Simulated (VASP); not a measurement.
Runs of VASP 6.6.1 on CuSi11C12 (a cell with a defect). The cell holds a defect, 24 atoms: a = 9.245 Å, b = 6.163 Å, c = 6.163 Å, α = 60.00°, β = 60.00°, γ = 60.00°. 

| task | level | U | fixed moment (μB) | cell | k mesh | mesh quality | moment (μB) | largest force (eV/Å) |
| --- | --- | --- | --- | --- | --- | --- | --- | --- |
| single point | PBEsol | - | 3 | as given | 2 × 3 × 3 | coarse | 3.00 | (b) |
| single point | PBEsol+U | Cu d U = 7 eV | 3 | as given | 2 × 3 × 3 | coarse | 3.00 | 0.02 |
| single point | PBEsol+U | Cu d U = 5 eV | 3 | as given | 3 × 4 × 4 | not flagged | 3.00 | 0.05 |
| single point | PBEsol+U | Cu d U = 5 eV | 1 | as given | 2 × 3 × 3 | coarse | 1.00 | (a) |
| relaxation of the atoms | PBEsol+U | Cu d U = 5 eV | 3 | atoms relaxed from: atoms moved at random, drawn with an rms of 0.05 Å | 2 × 3 × 3 | coarse | 3.00 | 0.02 |
| single point | PBEsol+U | Cu d U = 5 eV | - | as given | 2 × 3 × 3 | coarse | 0.00 | 0.27 |

Alike in all rows: potentials or basis VASP PAW PBE potentials, release 64 (Cu, Si, C); spin collinear, ferromagnetic start; cutoff (eV) 450; smearing gaussian 0.03 eV.

Estimate the missing entries.

(a) 0.28; (b) 0.06.

Caveats: some runs use coarse meshes; the PAW data sets were made with another functional, which shifts forces and pressure a little; the total moment is fixed, so each spin has its own Fermi level (some runs); the U is typed as a test and isn't derived for this compound (some runs).

Wall time of the runs with 24 atoms in the input: PBEsol+U single point (4 runs), 3.4 to 7.4 min each; PBEsol single point, 4 min; PBEsol+U relaxation, 20 min. They ran on 4 MPI ranks of Intel Xeon Platinum 8375C (Ice Lake). Launch command: `mpirun -np 4 vasp_std > vasp.out`. This isn't a like-for-like benchmark. The hosts were shared, so the times are rough.
